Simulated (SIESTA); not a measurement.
CO2:

```
O C
1.0
     5.62000    0.00000    0.00000
     0.00000    5.62000    0.00000
     0.00000    0.00000    5.62000
O C
8 4
Direct
  0.16700 0.33300 0.66700
  0.33300 0.66700 0.16700
  0.66700 0.16700 0.33300
  0.83300 0.83300 0.83300
  0.83300 0.66700 0.33300
  0.66700 0.33300 0.83300
  0.33300 0.83300 0.66700
  0.16700 0.16700 0.16700
  0.00000 0.50000 0.50000
  0.50000 0.50000 0.00000
  0.50000 0.00000 0.50000
  0.00000 0.00000 0.00000
```

| Quantity | Value |
| --- | --- |
| Program | SIESTA 5.4.2 |
| Task | single point |
| Functional | PBE |
| Potentials or basis | PseudoDojo 0.4 standard (PBE files) |
| Basis | DZP (energy shift 0.003 Ry) |
| Grid cutoff | 800 Ry |
| Energy shift | 0.003 Ry |
| k mesh | 5 × 5 × 5 |
| Occupations | fermi-dirac, width 0.05 eV |
| Spin | no spin polarisation |

On this cell: pressure -37.1 GPa; largest force 9.625 eV/Å; band gap on the k mesh 1.27 eV, direct.

The same run follows on a disturbed copy (atoms moved at random, drawn with an rms of 0.05 Å):

```xyz
12
Lattice="5.6200 0.0000 0.0000 0.0000 5.6200 0.0000 0.0000 0.0000 5.6200" Properties=species:S:1:pos:R:3 pbc="T T T"
O     0.9415    1.9028    3.7467
O     1.8799    3.7353    0.9105
O     3.7890    0.9070    1.8013
O     4.6285    4.7212    4.7005
O     4.6872    3.7447    1.8962
O     3.6715    1.8666    4.7430
O     1.8867    4.6399    3.7413
O     0.9092    0.8740    0.9460
C    -0.0206    2.8095    2.7486
C     2.8457    2.7693    0.0356
C     2.8661   -0.0079    2.7730
C    -0.0366   -0.0195    0.0290
```

Q: What changes?

A: The energy moves by -112.3 meV/atom; pressure -36.9 GPa; largest force 10.530 eV/Å; band gap on the k mesh 1.28 eV, indirect (least direct gap 1.31 eV).

Forces on the atoms (eV/Å):
```
O   -5.480  5.058 -5.648
O    5.717 -5.723 -5.087
O   -5.498 -5.412  5.859
O    5.841  5.373  5.785
O    5.969 -6.183  5.582
O   -5.641  6.270  6.305
O    5.264  5.231 -5.202
O   -5.923 -5.542 -5.745
C   -0.412  1.045  0.035
C   -0.100 -0.476 -1.238
C    0.104  0.168 -0.544
C    0.159  0.192 -0.102
```

Stress tensor (GPa, compression positive):
```
-37.33   0.53  -0.77
  0.53 -36.34  -0.26
 -0.77  -0.26 -37.08
```

Caveats: an odd mesh through Γ misses points on the zone boundary, where band edges often lie; the basis of atomic orbitals isn't converged, which shifts pressures, moduli and gaps; the pressure on the cell as given is tens of GPa (some runs); forces of over 1 eV/Å show positions far from the minimum, so gaps and moduli don't describe the material at rest (some runs); the cell as given lies far from equilibrium (some runs).

Time and hardware: of two timed runs behind this (PBE single point; inputs of 12 atoms), the shorter took 1.8 min of wall time and the longer 2.1 min, on one thread of AMD EPYC 7R43 (Zen 3). Launch command: `siesta < CO2.fdf > CO2.out 2>&1`. The hosts were shared, so the times are rough.
